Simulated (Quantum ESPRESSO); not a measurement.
# PIr2 (Fm-3m) in Quantum ESPRESSO: further runs

Aim: see how the results for PIr2 move with the level of theory and the settings. Levels: LDA, PBEsol, PBEsol+U. Tasks: phonons, Wannier functions, Hubbard U by linear response.

Program: Quantum ESPRESSO 7.5. These are calculated values, not measurements. Logs are shortened: lines on timing, memory, paths and dates and some standing lists are left out, and cuts for length are marked.

### Step 1. Starting point

Symmetry: Fm-3m, No. 225, cubic system. The conventional cell has a = 5.535 Å, b = 5.535 Å, c = 5.535 Å, α = 90.00°, β = 90.00°, γ = 90.00°. Ir (site symmetry -43m) is surrounded by 4 P at 2.40 Å. Around P (site symmetry m-3m) lie 8 Ir at 2.40 Å.

### Step 2. Phonons, LDA

File pw.in:

```
&CONTROL
  calculation = 'scf'
  prefix = 'pwscf'
  outdir = './tmp'
  pseudo_dir = './pseudo'
  tprnfor = .true.
  tstress = .true.
  disk_io = 'low'
/
&SYSTEM
  ibrav = 0
  nat = 3
  ntyp = 2
  ecutwfc = 36
  ecutrho = 216
  nbnd = 25
  occupations = 'smearing'
  smearing = 'mp'
  degauss = 0.01469973
/
&ELECTRONS
  conv_thr = 6d-10
  electron_maxstep = 120
  mixing_beta = 0.5
/
ATOMIC_SPECIES
Ir   192.2170 Ir.LDA_PW-JTH.UPF
P     30.9738 P.LDA_PW-JTH.UPF
CELL_PARAMETERS angstrom
   0.0000000000    2.7675000000    2.7675000000
   2.7675000000    0.0000000000    2.7675000000
   2.7675000000    2.7675000000    0.0000000000
ATOMIC_POSITIONS crystal
Ir     0.7500000000    0.7500000000    0.7500000000
Ir     0.2500000000    0.2500000000    0.2500000000
P      0.0000000000    0.0000000000    0.0000000000
K_POINTS automatic
8 8 8 0 0 0
```

File relax.in:

```
&CONTROL
  calculation = 'vc-relax'
  prefix = 'pwscf'
  outdir = './tmp'
  pseudo_dir = './pseudo'
  tprnfor = .true.
  tstress = .true.
  disk_io = 'low'
  nstep = 40
  forc_conv_thr = 0.0001
  etot_conv_thr = 1d-06
/
&SYSTEM
  ibrav = 0
  nat = 3
  ntyp = 2
  ecutwfc = 36
  ecutrho = 216
  nbnd = 25
  occupations = 'smearing'
  smearing = 'mp'
  degauss = 0.01469973
/
&ELECTRONS
  conv_thr = 6d-10
  electron_maxstep = 120
  mixing_beta = 0.5
/
&IONS
  ion_dynamics = 'bfgs'
/
&CELL
  cell_dynamics = 'bfgs'
  press = 0
  press_conv_thr = 0.2
/
ATOMIC_SPECIES
Ir   192.2170 Ir.LDA_PW-JTH.UPF
P     30.9738 P.LDA_PW-JTH.UPF
CELL_PARAMETERS angstrom
   0.0000000000    2.7675000000    2.7675000000
   2.7675000000    0.0000000000    2.7675000000
   2.7675000000    2.7675000000    0.0000000000
ATOMIC_POSITIONS crystal
Ir     0.7500000000    0.7500000000    0.7500000000
Ir     0.2500000000    0.2500000000    0.2500000000
P      0.0000000000    0.0000000000    0.0000000000
K_POINTS automatic
8 8 8 0 0 0
```

File scf2.in:

```
&CONTROL
  calculation = 'scf'
  prefix = 'pwscf'
  outdir = './tmp'
  pseudo_dir = './pseudo'
  tprnfor = .true.
  tstress = .true.
  disk_io = 'low'
/
&SYSTEM
  ibrav = 0
  nat = 3
  ntyp = 2
  ecutwfc = 36
  ecutrho = 216
  nbnd = 25
  occupations = 'smearing'
  smearing = 'mp'
  degauss = 0.01469973
/
&ELECTRONS
  conv_thr = 1d-13
  electron_maxstep = 120
  mixing_beta = 0.5
  startingpot = 'file'
  startingwfc = 'file'
/
ATOMIC_SPECIES
Ir   192.2170 Ir.LDA_PW-JTH.UPF
P     30.9738 P.LDA_PW-JTH.UPF
CELL_PARAMETERS angstrom
   0.0000000000    2.7519744915    2.7519744915
   2.7519744915    0.0000000000    2.7519744915
   2.7519744915    2.7519744915    0.0000000000
ATOMIC_POSITIONS crystal
Ir     0.7500000000    0.7500000000    0.7500000000
Ir     0.2500000000    0.2500000000    0.2500000000
P      0.0000000000    0.0000000000    0.0000000000
K_POINTS automatic
8 8 8 0 0 0
```

File ph.in:

```
phonons of PIr2
&INPUTPH
  prefix = 'pwscf'
  outdir = './tmp'
  tr2_ph = 1d-16
  fildyn = 'dyn'
  niter_ph = 60
  alpha_mix(1) = 0.4
/
0.0000000000 0.0000000000 0.0000000000
```

File dynmat.in:

```
&INPUT
  fildyn = 'dyn'
  asr = 'crystal'
  filout = 'dynmat.disp'
  fileig = 'dynmat.eig'
/
```

Potentials or basis: JTH 2.0 LDA.

Command:

```
> OMP_NUM_THREADS=1 pw.x -in pw.in > pw.out
> OMP_NUM_THREADS=1 pw.x -in relax.in > relax.out
> OMP_NUM_THREADS=1 pw.x -in scf2.in > scf2.out
> OMP_NUM_THREADS=1 ph.x -in ph.in > ph.out
> OMP_NUM_THREADS=1 dynmat.x -in dynmat.in > dynmat.out
```

pw.out:

```text
This program is part of the open-source Quantum ESPRESSO suite
     for quantum simulation of materials; please cite
         "P. Giannozzi et al., J. Phys.:Condens. Matter 21 395502 (2009);
         "P. Giannozzi et al., J. Phys.:Condens. Matter 29 465901 (2017);
         "P. Giannozzi et al., J. Chem. Phys. 152 154105 (2020);
     in publications or presentations arising from this work. More details at

     file Ir.LDA_PW-JTH.UPF: wavefunction(s)  0S 5P 0P 5D 0D renormalized
     file P.LDA_PW-JTH.UPF: wavefunction(s)  0S 0P renormalized
     Message from routine setup:
     using ibrav=0 with symmetry is DISCOURAGED, use correct ibrav instead

     G-vector sticks info
     --------------------
     sticks:   dense  smooth     PW     G-vecs:    dense   smooth      PW
     Sum         817     547    163                15353     8363    1459

     Using Slab Decomposition

     bravais-lattice index     =            0
     lattice parameter (alat)  =       7.3961  a.u.
     unit-cell volume          =     286.0813 (a.u.)^3
     number of atoms/cell      =            3
     number of atomic types    =            2
     number of electrons       =        35.00
     number of Kohn-Sham states=           25
     kinetic-energy cutoff     =      36.0000  Ry
     charge density cutoff     =     216.0000  Ry
     scf convergence threshold =      6.0E-10
     mixing beta               =       0.5000
     number of iterations used =            8  plain     mixing
     Exchange-correlation= SLA PW NOGX NOGC
                           (   1   4   0   0   0   0   0)

     celldm(1)=   7.396078  celldm(2)=   0.000000  celldm(3)=   0.000000
     celldm(4)=   0.000000  celldm(5)=   0.000000  celldm(6)=   0.000000

     crystal axes: (cart. coord. in units of alat)
               a(1) = (   0.000000   0.707107   0.707107 )
               a(2) = (   0.707107   0.000000   0.707107 )
               a(3) = (   0.707107   0.707107   0.000000 )

     reciprocal axes: (cart. coord. in units 2 pi/alat)
               b(1) = ( -0.707107  0.707107  0.707107 )
               b(2) = (  0.707107 -0.707107  0.707107 )
               b(3) = (  0.707107  0.707107 -0.707107 )

     PseudoPot. # 1 for Ir read from file:
     Ir.LDA_PW-JTH.UPF
     Pseudo is Projector augmented-wave + core cor, Zval = 15.0
     Generated using ATOMPAW code
     Shape of augmentation charge: SINC**2
     Using radial grid of 1125 points,  6 beta functions with:
                l(1) =   0
                l(2) =   0
                l(3) =   1
                l(4) =   1
                l(5) =   2
                l(6) =   2
     Q(r) pseudized with 0 coefficients

     PseudoPot. # 2 for P  read from file:
     P.LDA_PW-JTH.UPF
     Pseudo is Projector augmented-wave + core cor, Zval =  5.0
     Generated using ATOMPAW code
     Shape of augmentation charge: SINC**2
     Using radial grid of  994 points,  4 beta functions with:
                l(1) =   0
                l(2) =   0
                l(3) =   1
                l(4) =   1
     Q(r) pseudized with 0 coefficients

     atomic species   valence    mass     pseudopotential
     Ir               15.00   192.21700     Ir( 1.00)
     P                 5.00    30.97380     P ( 1.00)

     48 Sym. Ops., with inversion, found

   Cartesian axes

     site n.     atom                  positions (alat units)
         1        Ir     tau(   1) = (   1.0606602   1.0606602   1.0606602  )
         2        Ir     tau(   2) = (   0.3535534   0.3535534   0.3535534  )
         3        P      tau(   3) = (   0.0000000   0.0000000   0.0000000  )

     number of k points=    29  Methfessel-Paxton smearing, width (Ry)=  0.0147
                       cart. coord. in units 2pi/alat
        k(    1) = (   0.0000000   0.0000000   0.0000000), wk =   0.0039062
        k(    2) = (   0.0883883   0.0883883  -0.0883883), wk =   0.0312500
        k(    3) = (   0.1767767   0.1767767  -0.1767767), wk =   0.0312500
        k(    4) = (   0.2651650   0.2651650  -0.2651650), wk =   0.0312500
        k(    5) = (  -0.3535534  -0.3535534   0.3535534), wk =   0.0156250
        k(    6) = (   0.1767767   0.0000000   0.0000000), wk =   0.0234375
[... 21 lines left out ...]
        k(   28) = (  -0.7071068   0.1767767  -0.0000000), wk =   0.0468750
        k(   29) = (  -0.7071068   0.3535534   0.0000000), wk =   0.0234375

     Dense  grid:    15353 G-vectors     FFT dimensions: (  36,  36,  36)

     Smooth grid:     8363 G-vectors     FFT dimensions: (  30,  30,  30)

     Initial potential from superposition of free atoms

     starting charge      34.9996, renormalised to      35.0000

     negative rho (up, down):  5.166E-05 0.000E+00
     Starting wfcs are   44 randomized atomic wfcs

     Self-consistent Calculation

     iteration #  1     ecut=    36.00 Ry     beta= 0.50
     Davidson diagonalization with overlap
     ethr =  1.00E-02,  avg # of iterations =  5.4

     Threshold (ethr) on eigenvalues was too large:
     Diagonalizing with lowered threshold

     Davidson diagonalization with overlap
     ethr =  7.39E-04,  avg # of iterations =  2.4

     negative rho (up, down):  3.729E-04 0.000E+00
[... 64 lines left out ...]
     total energy              =   -1653.78317381 Ry
     estimated scf accuracy    <          5.6E-09 Ry

     iteration #  9     ecut=    36.00 Ry     beta= 0.50
     Davidson diagonalization with overlap
     c_bands:  1 eigenvalues not converged
     ethr =  1.59E-11,  avg # of iterations =  3.5

     negative rho (up, down):  6.199E-04 0.000E+00

     total energy              =   -1653.78317381 Ry
     estimated scf accuracy    <          1.6E-09 Ry

     iteration # 10     ecut=    36.00 Ry     beta= 0.50
     Davidson diagonalization with overlap
     ethr =  4.66E-12,  avg # of iterations =  2.2

     negative rho (up, down):  6.199E-04 0.000E+00

     End of self-consistent calculation

          k = 0.0000 0.0000 0.0000 (  1037 PWs)   bands (ev):

   -29.2762 -29.2762 -29.2762 -28.9934 -28.9934 -28.9934   5.5181  12.4197
    12.4197  12.4197  14.0378  14.0378  19.4724  19.4724  19.4724  20.3334
    21.6148  21.6148  24.3894  24.3894  24.3894  24.9755  24.9755  24.9755
    27.8207
[... 24 lines left out ...]
   -29.1539 -29.1443 -29.1406 -29.1406 -29.1366 -29.1366   7.1411  12.2243
    13.6120  13.6120  16.2383  16.2383  17.0815  17.1862  17.1862  17.3675
    17.3675  17.4772  23.7114  24.4058  24.4058  27.8261  28.1345  28.1346
    28.1963

          k = 0.1768 0.0000 0.0000 (  1014 PWs)   bands (ev):

   -29.2823 -29.2823 -29.2265 -29.0486 -28.9888 -28.9888   5.7822  12.1152
    12.7055  12.7055  14.1512  14.3618  18.9172  18.9172  19.3048  20.0280
    20.9734  21.5928  23.5721  23.5721  23.7032  25.4386  25.9867  25.9867
    27.8355
[... 31 lines left out ...]
   -29.2890 -29.1870 -29.1817 -29.1000 -29.0934 -28.9878   6.5826  12.1180
    13.0461  13.3235  14.8467  15.2921  17.3171  17.9825  18.0109  18.7914
    18.8453  20.7412  22.6604  23.7002  23.8141  26.2184  27.0892  27.8275
    27.8286

          k = 0.0000-0.1768 0.1768 (  1029 PWs)   bands (ev):

   -29.2884 -29.2338 -29.2308 -29.0456 -29.0416 -28.9841   6.0257  12.1712
    12.6748  12.9361  14.3731  14.6034  18.3179  18.7581  18.9656  19.6978
    20.1166  21.4978  23.0266  23.0842  23.9752  25.6452  26.1002  27.5346
    27.8309

          k = 0.3536 0.0000 0.0000 (  1022 PWs)   bands (ev):

   -29.2968 -29.2968 -29.1801 -29.1051 -28.9775 -28.9775   6.4572  11.5370
    13.4917  13.4917  14.4419  15.0410  17.0613  17.9560  17.9560  19.7727
    21.5401  21.7109  21.9909  21.9909  23.3918  25.5594  27.8316  27.9088
    27.9088
[... 17 lines left out ...]
   -29.3218 -29.2236 -29.2172 -29.0665 -29.0611 -28.9633   7.3722  12.4498
    12.8973  13.9287  15.2885  16.0733  16.1980  17.0225  17.5181  18.1036
    18.4408  19.1255  22.2047  22.6693  24.8923  27.8256  27.8278  27.9594
    28.6113

          k = 0.0000-0.3536 0.3536 (  1049 PWs)   bands (ev):

   -29.3185 -29.1646 -29.1569 -29.1264 -29.1202 -28.9617   7.0490  12.2561
    13.2918  13.4372  15.1201  16.1002  16.4408  16.9550  17.5229  18.3973
    18.5441  20.4415  22.3118  23.0010  24.2103  26.9406  27.7315  27.8262
    27.8289

          k = 0.5303-0.0000 0.0000 (  1034 PWs)   bands (ev):

   -29.3114 -29.3114 -29.3095 -28.9820 -28.9662 -28.9662   7.2040  11.1118
    14.4756  14.4756  14.7613  15.2340  15.3466  17.4226  17.4226  19.8939
    20.2124  20.2124  21.4879  21.4993  25.2590  25.4502  27.8272  27.8307
    28.9321

          k =-0.0884-0.6187 0.6187 (  1045 PWs)   bands (ev):

   -29.3454 -29.3048 -29.3037 -28.9759 -28.9749 -28.9462   7.4694  11.2112
    14.0784  14.6738  15.0380  15.1222  15.6376  17.4799  17.5045  19.1081
    19.1430  19.7157  21.6892  21.6936  25.5049  26.5293  27.8249  27.8304
    28.6254

          k = 0.0000-0.5303 0.5303 (  1043 PWs)   bands (ev):

   -29.3495 -29.2744 -29.2707 -29.0114 -29.0083 -28.9395   7.5348  11.7728
    13.3271  14.4343  15.0660  15.4287  16.1995  17.5528  17.8391  18.0120
    18.7215  19.1470  21.8600  22.0025  25.3213  27.8276  27.8287  28.0784
    28.7422

          k =-0.7071 0.0000 0.0000 (  1034 PWs)   bands (ev):

   -29.3624 -29.3174 -29.3174 -28.9615 -28.9615 -28.9304   7.5413  10.9812
    14.5872  14.9038  14.9425  14.9425  15.2579  17.5694  17.5694  19.1218
    19.1218  19.9507  21.4665  21.7095  25.3871  26.5036  27.8235  27.8351
    28.3630

          k = 0.3536 0.1768 0.0000 (  1044 PWs)   bands (ev):

   -29.3032 -29.2464 -29.1745 -29.1104 -29.0316 -28.9729   6.6352  11.7911
    13.3570  13.4943  14.7312  15.2633  17.0778  17.3833  18.0216  19.3369
    19.5229  21.4099  22.4289  22.4621  23.8659  26.6077  26.8734  27.8269
    27.8284
[... 24 lines left out ...]
   -29.3339 -29.3158 -29.2093 -29.0731 -28.9670 -28.9546   7.5043  11.9371
    13.0815  14.3716  15.3900  15.5398  16.0066  17.2900  17.8383  18.0912
    18.8495  19.0594  21.8674  21.9840  25.9475  27.4788  27.8266  27.8276
    28.4243

          k = 0.0000-0.3536 0.5303 (  1049 PWs)   bands (ev):

   -29.3339 -29.2877 -29.1470 -29.1362 -28.9983 -28.9505   7.4340  12.3849
    12.7347  14.1586  15.3317  15.9164  15.9673  17.2058  17.6268  18.0622
    18.7662  19.2238  22.0020  22.1233  25.6331  27.6592  27.8263  27.8286
    28.3231

          k =-0.7071 0.1768-0.0000 (  1046 PWs)   bands (ev):

   -29.3561 -29.3238 -29.2662 -29.0146 -28.9570 -28.9349   7.5618  11.3832
    13.6520  14.5918  15.1565  15.5372  15.6700  17.4580  17.8144  18.3495
    18.8701  19.5620  21.6834  21.7587  25.8970  26.9953  27.8255  27.8297
    28.6005

          k =-0.7071 0.3536 0.0000 (  1048 PWs)   bands (ev):

   -29.3435 -29.3365 -29.1414 -29.1414 -28.9475 -28.9444   7.5826  12.4135
    12.4135  14.4016  15.6648  15.6648  15.9406  17.4528  17.4528  18.2419
    18.6099  18.9987  21.8124  21.8124  27.3049  27.3049  27.6764  27.8273
    27.8273

     the Fermi energy is    20.0015 ev

!    total energy              =   -1653.78317381 Ry
     total all-electron energy =     -1653.783174 Ry
     estimated scf accuracy    <          3.7E-10 Ry
     smearing contrib. (-TS)   =       0.00022968 Ry
     internal energy E=F+TS    =   -1653.78340349 Ry

     The total energy is F=E-TS. E is the sum of the following terms:
     one-electron contribution =     -38.52237050 Ry
     hartree contribution      =      48.27284336 Ry
     xc contribution           =     -39.50021649 Ry
     ewald contribution        =    -278.09482118 Ry
     one-center paw contrib.   =   -1345.93883868 Ry

     convergence has been achieved in  10 iterations

     negative rho (up, down):  6.199E-04 0.000E+00

     Forces acting on atoms (cartesian axes, Ry/au):

     atom    1 type  1   force =     0.00000000   -0.00000000   -0.00000000
     atom    2 type  1   force =    -0.00000000    0.00000000   -0.00000000
     atom    3 type  2   force =    -0.00000000   -0.00000000    0.00000000

     Total force =     0.000000     Total SCF correction =     0.000000

     Computing stress (Cartesian axis) and pressure

     negative rho (up, down):  6.199E-04 0.000E+00
          total   stress  (Ry/bohr**3)                   (kbar)     P=      -51.96
  -0.00035319  -0.00000000  -0.00000000          -51.96       -0.00       -0.00
  -0.00000000  -0.00035319  -0.00000000           -0.00      -51.96       -0.00
  -0.00000000  -0.00000000  -0.00035319           -0.00       -0.00      -51.96

=------------------------------------------------------------------------------=
   JOB DONE.
=------------------------------------------------------------------------------=
```

It took 8.4 min on 1 thread of Arm Neoverse V2, shared host; peak memory 0.1 GiB.

What came out:

* Free energy: -22500.8759 eV
* Relaxed volume: 13.89 Å³/atom
* Relaxed cell: a = 3.892 Å, b = 3.892 Å, c = 3.892 Å, α = 60.00°, β = 60.00°, γ = 60.00°
* Space group after relaxing (to 0.05 Å): Fm-3m (No. 225)
* Pressure after relaxing: 0.0 GPa
* Band gap on the k mesh: none (metal or under the smearing width)
* Highest phonon frequency at Γ: 339 cm⁻¹

The path:
```tsv
step	energy change (eV)	largest force (eV/Å)	pressure (GPa)	volume (Å³)
1	0.0000	0.0000	-5.20	42.39
2	-0.0077	0.0000	3.18	41.28
3	-0.0116	0.0000	-0.09	41.70
4	-0.0116	0.0000	0.00	41.68
```

Final structure:
```
CELL_PARAMETERS angstrom
0.00000 2.75197 2.75197
2.75197 0.00000 2.75197
2.75197 2.75197 0.00000
ATOMIC_POSITIONS crystal
Ir 0.75000 0.75000 0.75000
Ir 0.25000 0.25000 0.25000
P 0.00000 0.00000 0.00000
```

Phonon frequencies in cm⁻¹ (negative: imaginary):
```tsv
q point	frequencies
(0.000, 0.000, 0.000)	3 3 3 187 187 187 339 339 339
```

Optical modes at Γ, degenerate ones joined:
```tsv
cm⁻¹	components	symmetry	active in
187	3	T2g	Raman
339	3	T1u	IR
```

Caveat: the cutoff is low for these files, which shifts pressure and relaxed volume. Spin-orbit coupling is left out, which matters for the levels of Ir.

(Part 1 of 3 ends here.)
